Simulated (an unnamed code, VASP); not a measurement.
**TlCl in VASP and in the unnamed code**

```
Tl Cl
1.0
     0.00000    3.09843    3.09843
     3.09843    0.00000    3.09843
     3.09843    3.09843    0.00000
Tl Cl
1 1
Cartesian
  0.0000 0.0000 0.0000
  3.0984 3.0984 3.0984
```

Alike in both runs: task relaxation of cell and atoms; functional LDA; k mesh 8 × 8 × 8; no spin polarisation.

|  | VASP | unnamed code |
| --- | --- | --- |
| version | VASP 6.6.1 | unnamed code |
| potentials or method | VASP PAW LDA potentials, release 64 (Tl_d, Cl) | scalar-relativistic, plane waves, PAW |
| plane-wave cutoff (eV) | 600 | 420 |
| occupations | gaussian, width 0.01 eV | fixed |
| valence electrons in the cell | 20 | 20 |

The unnamed code gave:

```
gap on the k mesh at the Fermi level, each at its own relaxed structure (eV) : 1.73
relaxed volume (Å³/atom)                                                     : 29.75
relaxed cell length with the largest relative difference (Å)                 : 4.382
```

Task: What did VASP give for the same quantities?

Result: gap on the k mesh at the Fermi level, each at its own relaxed structure (eV): 1.71; relaxed volume (Å³/atom): 29.82; relaxed cell length with the largest relative difference (Å): 4.386.

Caveats: spin-orbit coupling is left out, which as a rule narrows the gap of such compounds by several tenths of an eV. A k mesh can miss the band edges.
